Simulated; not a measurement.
A (001) slab of TiAl₂ (Cmmm (No. 65)), 7 planes, outer planes Al (top) and Al (bottom), with 21 atoms (Ti6Al15) in a surface cell of A = 23.894 Å², as cut from the bulk:

```xyz
21
Lattice="3.9333 0.0000 0.0000 -1.9666 6.0747 0.0000 0.0000 0.0000 27.0232" Properties=species:S:1:pos:R:3 pbc="T T T"
Al    1.9666    3.9740    7.5000
Al    0.0000    2.1007    7.5000
Al    1.9666    0.0000    7.5000
Ti    1.9666    1.8956    9.5039
Ti    0.0000    4.1792    9.5039
Al    0.0000    0.0000    9.5039
Al    1.9666    3.9740   11.5077
Al    0.0000    2.1007   11.5077
Al    1.9666    0.0000   11.5077
Ti    1.9666    1.8956   13.5116
Ti    0.0000    4.1792   13.5116
Al    0.0000    0.0000   13.5116
Al    1.9666    3.9740   15.5155
Al    0.0000    2.1007   15.5155
Al    1.9666    0.0000   15.5155
Ti    1.9666    1.8956   17.5194
Ti    0.0000    4.1792   17.5194
Al    0.0000    0.0000   17.5194
Al    1.9666    3.9740   19.5232
Al    0.0000    2.1007   19.5232
Al    1.9666    0.0000   19.5232
```

Level of theory: DFT PBE, scalar-relativistic, plane waves, PAW. Plane waves to 420 eV, a k mesh through Γ of 9×6×1 on the computed 21-atom cell and Gaussian smearing (0.10 eV); no spin polarisation.

The relaxed slab holds 6 formula units of TiAl2 and 3 further Al. Against those formula units in the bulk and the further Al in its standard state it lies 3.989 eV higher. The formation energy of TiAl2 from the standard states is -1.280 eV a formula unit (uncorrected, no zero-point or thermal terms).

Question: Over what range can the chemical potential of Al vary, and what is the surface energy at both ends?

Answer: In contact with the bulk, 2μ(Al) + μ(Ti) is fixed. With Δμ counted from the standard states, Δμ(Al) ≤ 0 keeps elemental Al from forming, and Δμ(Ti) ≤ 0 requires Δμ(Al) ≥ ΔH/2 = -0.640 eV. Other compounds of Al and Ti can narrow this range. Then γ, the mean of both faces, = [3.989 eV − 3.00·Δμ(Al)]/(2A). At the Al-rich end (Δμ = 0): 3.989/(2 × 23.894) × 16.02 = 1.34 J/m². At the Al-poor end: (3.989 + 1.920)/(2 × 23.894) × 16.02 = 1.98 J/m².

Question: How does its energy depend on growth conditions?

Answer: It carries an excess of Al, so its energy falls by 1.01 J/m² for each eV that μ(Al) rises: Al-rich conditions lower it; whether it appears depends on the other terminations.

The Al termination costs energy over the whole allowed range, from 1.34 J/m² at the Al-rich end to 1.98 J/m² at the Al-poor end. The slope reflects composition rather than a change in bonding: the slab holds more Al than its Ti content binds as TiAl₂, and that surplus becomes more expensive as the Al reservoir is depleted. Because the slab as cut is mirror-symmetric, the mean should also be the energy of each individual face.

In this fcc-derived stacking, every Ti atom lies between two Al planes and keeps its full first shell of neighbours. The missing contacts are those of the outer Al atoms, including some to Ti. This probably moderates the cost, since the directional Ti d–Al p bonding is cut only from the Al side and no Ti atom is left exposed with unsaturated d states. The values are not cleavage energies, however, because parting the crystal between adjacent planes would also expose a mixed Ti–Al face.

Run times: 6 of the runs behind this took 1.9 s to 8 min of wall time each (median 68 s), on 1 to 4 threads of Arm Neoverse V1 or Intel Xeon at 2.5 GHz (Skylake/Cascade Lake), where recorded. For example: PBE single point (2 runs, 6 to 21 atoms), 9.8 s to 2.1 min each on 2 threads; PBE cell relaxation (6 atoms), 4.3 min on one thread; PBE relaxation (21 atoms), 8 min on 2 threads. Launch command of the longest: `dft run input.yaml --threads 2 --pin off --max-ram 5120MiB --backend cpu --events-out ev --progress --plain --runs-dir out`. This isn't a like-for-like benchmark. Some hosts were shared with other jobs. The program was a development build.
